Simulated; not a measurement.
**From CsLuS₂ to RbLuS$_{2}$**

```xyz
4
Lattice="1.9949 3.4553 0.0000 -1.9949 3.4553 0.0000 0.0000 -2.3035 7.6104" Properties=species:S:1:pos:R:3 pbc="T T T"
Lu    0.0000    2.3035    3.8052
S     0.0000    0.0000    5.2580
S     0.0000    4.6070    2.3524
Cs    0.0000    0.0000    0.0000
```

Method: PBEsol, PAW datasets, plane waves to 420 eV, 8×8×8 Γ-centred mesh, cold occupations of width 0.126 eV. Spin: none. Single points at fixed atoms.

Now every Cs is replaced by Rb on the same fractional sites, and the cell goes from 26.23 to 25.82 Å³ an atom (a = 3.969 Å, b = 3.969 Å, c = 7.910 Å, α = 104.53°, β = 104.53°, γ = 60.00°; 8×8×8 Γ-centred mesh, fermi-dirac occupations of width 0.069 eV).

What changes?

The runs give:

| quantity | CsLuS₂ | RbLuS$_{2}$ |
| --- | --- | --- |
| gap on the mesh (eV) | 1.83 | 2.14 |
| pressure (GPa) | 0.3 | -1.2 |
| formation energy (eV/atom) | -1.826 | -1.855 |

Mean Bader charges in e: Cs +0.74 becomes Rb +0.77; Lu +1.89 → +1.89, S -1.32 → -1.33. Rb is about as electronegative as Cs (Pauling 0.82 against 0.79), and the charges barely move. The gap on the mesh goes from 1.83 to 2.14 eV.

Origins: CsLuS2, a known structure type with other elements put in, at an estimated volume; RbLuS2, a database entry at a slightly scaled volume. An invented cell need not be a known compound.

Caveats: atoms and cells are not relaxed; pressure is positive in compression; a dash marks a value that doesn't apply or isn't given.

Of two timed runs behind this (inputs of 4 atoms), the shorter needed 28 s of wall time and the longer 43 s, on one thread (processor not recorded). The program was a development build.
